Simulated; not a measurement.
CdTe: energy along a strain

CdTe, P6_3mc, a = 4.677 Å, c = 7.665 Å. This isn't the usual stable structure of the compound. The program: PBE, PAW, 420 eV, Γ-centred 6×6×4 mesh on 4 atoms, Gaussian smearing 0.05 eV; no spin polarisation. Cell vectors (Å): 4.677 0.000 0.000; -2.338 4.050 0.000; 0.000 0.000 7.665. The cell is strained by x per cent times the pattern (0 0 0 0 0 1) in the order xx yy zz yz xz xy (engineering shears), with fractional coordinates held. y is the free energy over the start, V0 = 36.299 Å³/atom. Symmetry makes y even in x.

| x (%) | y (meV/atom) |
| --- | --- |
| -2.00 | 1.10 |
| -1.00 | 0.27 |
| 0.00 | 0.00 |
| 0.25 | 0.02 |
| 0.50 | 0.07 |
| 0.75 | ? |
| 1.25 | 0.43 |
| 1.50 | 0.62 |
| 1.75 | 0.84 |

Question: Fit y = c2 x² + c4 x⁴ to the other rows, get the stiffness along the pattern, and predict the missing energy.

Answer: Least squares on the rows shown. y = 0.2739 x² + 0.0002615 x⁴. The clamped-ion stiffness p·C·p = 2 × 2.739 eV × 160.2 / 36.299 Å³ = 24 GPa, which is C66 in these axes. At x = 0.75 the fit asked for gives 0.15 meV/atom. The run gave 0.15 meV/atom, the same to the digits shown.

Cost: 9 runs of about 3.7 core-minutes in all, on Intel Xeon Platinum 8259CL (Skylake/Cascade Lake) (shared hosts).